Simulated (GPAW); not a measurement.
Runs of GPAW 26.7.0 on GeSe. The structure is orthorhombic, space group Pnma (No. 62). The conventional cell has a = 10.790 Å, b = 3.820 Å, c = 4.380 Å, α = 90.00°, β = 90.00°, γ = 90.00°. Se (site symmetry m) has 3 Ge at 2.54 to 2.58 Å as nearest neighbours. Ge (site symmetry m) is surrounded by 3 Se at 2.54 to 2.58 Å. 

```tsv
task	level	potentials or basis	k mesh	smearing	band path	band points	gap on the mesh (eV)	pressure (GPa)	largest force (eV/Å)
single point	PBE	GPAW PAW data sets (gpaw-data 1.2.1), pw	3 × 7 × 6	gaussian 0.012 eV	-	-	0.63	3.1	0.27
single point	PBE	GPAW PAW data sets (gpaw-data 1.2.1), pw	3 × 7 × 6	gaussian 0.014 eV	-	-	0.63	3.1	0.27
single point	PBE	GPAW PAW data sets (gpaw-data 1.2.1), pw	3 × 7 × 6	gaussian 0.011 eV	-	-	0.63	3.1	0.27
band structure	PBE	GPAW PAW data sets (gpaw-data 1.2.1), pw	3 × 7 × 6	fermi-dirac 0.05 eV	GXSYGZURTZ,YT,UX,SR	60	0.63	3.1	0.27
band structure	PBEsol	PAW data sets generated in the run's folder for this functional, pw	2 × 5 × 4	fermi-dirac 0.05 eV	GXSYGZURTZ,YT,UX,SR	80	0.67	-0.2	0.20
band structure	LDA	the program's PAW data sets (release 1.2.1) made for this functional, pw	3 × 7 × 6	fermi-dirac 0.05 eV	GXSYGZURTZ,YT,UX,SR	80	(b)	(a)	0.17
```

Alike in all rows: no spin polarisation; cell as given; cutoff (eV) 600.

Task: Estimate the missing entries.

Result: (a) -1.7; (b) 0.57.

Caveats: an odd mesh through Γ misses points on the zone boundary, where band edges often lie (some runs).

A k mesh can miss the band edges, and the runs leave out spin-orbit coupling on Ge, Se.

Wall times with 8 atoms in the input: PBE single point (3 runs), 3.7 to 7.4 min each; PBEsol band structure, 6.2 min; PBE band structure, 14 min; LDA band structure, 17 min. They ran on one thread of Arm Neoverse N1 or Arm Neoverse V2. Each time covers all that its run computed. The hosts were shared with other jobs.
